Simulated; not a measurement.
All numbers below come from an electronic-structure code, DFT PBE, scalar-relativistic, plane waves, PAW. All cells share a 420 eV cutoff and Γ-centred k meshes spaced at most about 0.3 Å⁻¹ (2π included). No spin polarisation.

Each guess is relaxed in cell and atoms at zero pressure, on a coarse mesh first where it starts far from rest and then on a converged one. The steps can't lower the symmetry of the start, but it can rise. Energies are static (0 K, no zero-point motion).

Two unrelaxed guesses for Lu2Se3:

A.

```cif
data_structure
_symmetry_space_group_name_H-M 'P-6m2'
_symmetry_Int_Tables_number 187
_cell_length_a 4.3224
_cell_length_b 4.3224
_cell_length_c 9.7336
_cell_angle_alpha 90.000
_cell_angle_beta 90.000
_cell_angle_gamma 120.000
_cell_volume 157.49
loop_
_atom_site_label
_atom_site_type_symbol
_atom_site_symmetry_multiplicity
_atom_site_Wyckoff_symbol
_atom_site_fract_x
_atom_site_fract_y
_atom_site_fract_z
_atom_site_occupancy
Lu1 Lu 2 g 0.00000 0.00000 0.29469 1
Se1 Se 2 i 0.66667 0.33333 0.85242 1
Se2 Se 1 a 0.00000 0.00000 0.00000 1
```

B.

```cif
data_structure
_symmetry_space_group_name_H-M 'P-3m1'
_symmetry_Int_Tables_number 164
_cell_length_a 4.8867
_cell_length_b 4.8867
_cell_length_c 6.0776
_cell_angle_alpha 90.000
_cell_angle_beta 90.000
_cell_angle_gamma 120.000
_cell_volume 125.69
loop_
_atom_site_label
_atom_site_type_symbol
_atom_site_symmetry_multiplicity
_atom_site_Wyckoff_symbol
_atom_site_fract_x
_atom_site_fract_y
_atom_site_fract_z
_atom_site_occupancy
Lu1 Lu 2 d 0.66667 0.33333 0.32167 1
Se1 Se 2 d 0.66667 0.33333 0.80654 1
Se2 Se 1 a 0.00000 0.00000 0.00000 1
```

**Question.** Where do they end, and which end is lower?

**Answer.** B ends lower, by 0.33 eV/atom. A: P-6m2 at 31.5 Å³/atom → P-6m2 at 39.9 Å³/atom; B: P-3m1 at 25.1 Å³/atom → P-3m1 at 30.1 Å³/atom. Counting Se atoms around Lu (those within 1.25 times the shortest such distance or 1.15 times the sum of covalent radii; a plus sign parts nearer from farther groups), the end of A has Lu 4 and the end of B has Lu 3+3. End of A. Conventional cell: a = 4.369 Å, c = 12.055 Å. Lu is surrounded by 1 Se at 2.55 Å and 3 Se at 2.73 Å; around Se on a site of symmetry 3m lie 3 Lu at 2.73 Å; Se on a site of symmetry -6m2 is surrounded by 2 Lu at 2.55 Å. End of B. Conventional cell: a = 4.051 Å, c = 10.605 Å. Around Lu lie 3 Se at 2.71 Å and 3 Se at 2.99 Å; Se on a site of symmetry 3m has 3 Lu at 2.71 Å; Se on a site of symmetry -3m has 6 Lu at 2.99 Å.

Ends held by symmetry can be saddle points. Neither end is the lowest form computed: that has space group Fddd (No. 70), is reached from a Materials Project cell and lies 68 meV/atom below the better end. Weakly bound directions are ill-defined at this level, which has no dispersion term (P-3m1, P-6m2), and this can change margins and order among such cells. Some types were kept out of the candidates beforehand, so the set may lack a known form.
